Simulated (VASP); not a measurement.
Set up this calculation in VASP 6.6.1, as the native input.

```yaml
Task: relaxation of cell and atoms
Functional: vdW-DF
Potentials_or_basis: VASP PAW PBE potentials, release 64 (In_d, As)
Cutoff: 600 eV
k_mesh: 7 × 7 × 4
Occupations: fermi-dirac, width 0.05 eV
Spin: no spin polarisation
Further_INCAR_settings: ALGO = Normal; EDIFF = 1e-07; IBRION = 2; EDIFFG = -0.02; NSW = 40; ISIF = 3
```

The structure of InAs lies in POSCAR:

```
InAs
1.0
    4.3113997005      0.0000000000      0.0000000000
   -2.1556998503      3.7337816665      0.0000000000
    0.0000000000      0.0000000000      7.0887855800
In As
2 2
Direct
    0.3333333333      0.6666666667      0.0005881400
    0.6666666667      0.3333333333      0.5005881400
    0.3333333333      0.6666666667      0.3749118600
    0.6666666667      0.3333333333      0.8749118600
```

Measurements of this composition are mostly on another form, of space group No. 216.

One way to write it, as run:

INCAR

```
PREC = Accurate
ENCUT = 600
EDIFF = 1E-7
ISMEAR = -1
SIGMA = 0.05
LREAL = False
LASPH = True
NELM = 100
ALGO = Normal
ISIF = 3
LWAVE = False
LCHARG = False
GGA = RE
LUSE_VDW = True
AGGAC = 0.0
IBRION = 2
NSW = 40
EDIFFG = -0.02
```

KPOINTS

```
Automatic mesh
0
Gamma
  7 7 4
```

Potentials or basis: VASP PAW PBE potentials, release 64 (In_d, As).

Launch:

```console
$ cat potpaw_PBE.64/In_d/POTCAR potpaw_PBE.64/As/POTCAR > POTCAR
$ mpirun -np 1 vasp_std > vasp.out
```

Results of the run:

```yaml
Relaxed_volume: 31.18 Å³/atom
Relaxed_cell: a = 4.440 Å, b = 4.440 Å, c = 7.305 Å, α = 90.00°, β = 90.00°, γ = 120.00°
Space_group_after_relaxing_to_0.05_Å: P6_3mc (No. 186)
Energy_gained_by_relaxing: 35.2 meV/atom
Ionic_steps: 3
Pressure_after_relaxing: 0.0 GPa
Band_gap_on_the_k_mesh: none (metal or under the smearing width)
```

Caveat: the PAW data sets were made with another functional, which shifts forces and pressure a little; this crystal is a semiconductor, whose small gap the functional closes, so the metal is an error of the method.

Wall time 6.1 min on 1 thread of Intel(R) Xeon(R) Platinum 8488C (Sapphire Rapids), on a shared host, peak memory 0.69 GiB.
